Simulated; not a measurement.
# What DFT gives for LaTe2

```
Te La
1.0
     4.55607    0.00000    0.00000
     0.00000    4.55607    0.00000
     0.00000    0.00000    9.17615
Te La
4 2
Direct
  0.00000 0.00000 0.00000
  0.50000 0.50000 0.00000
  0.50000 0.00000 0.63800
  0.00000 0.50000 0.36200
  0.50000 0.00000 0.27500
  0.00000 0.50000 0.72500
```

Level: r2SCAN, no spin polarisation; 500 eV; 8×8×4 Γ-centred mesh; fermi-dirac occupations (width 0.1 eV); the program, fixed geometry.

**Stress.** The pressure is 1.0 GPa (compression positive), so with the atoms held at these fractions the cell would first expand.
**Formation energy.** -1.62 eV an atom against the elements' usual phases (free molecules for gases, crystals otherwise, with no correction for O₂ or N₂), so it is bound against them; other compounds may still compete. Relaxing would lower it.
**Forces.** The largest is on Te3 (and as large on other atoms): 0.20 eV/Å, components (0.00, 0.00, -0.20). It makes 104° with the line to a nearest neighbour, La6 at 3.32 Å.
**Electronic structure.** It is a metal, with about 1.2 states/eV a cell as the mean within 0.25 eV of the Fermi level, mostly Te p (67 %) and La d (17 %).

Caveats: f levels without a U or exact exchange are poorly placed.

Run time, from a saved density: 120 s on 1 thread of Intel(R) Xeon(R) Platinum 8375C CPU @ 2.90GHz (Ice Lake) (shared host), peak memory 1.2 GiB. The time holds forces, stress, Bader, DOS, bands, ELF.
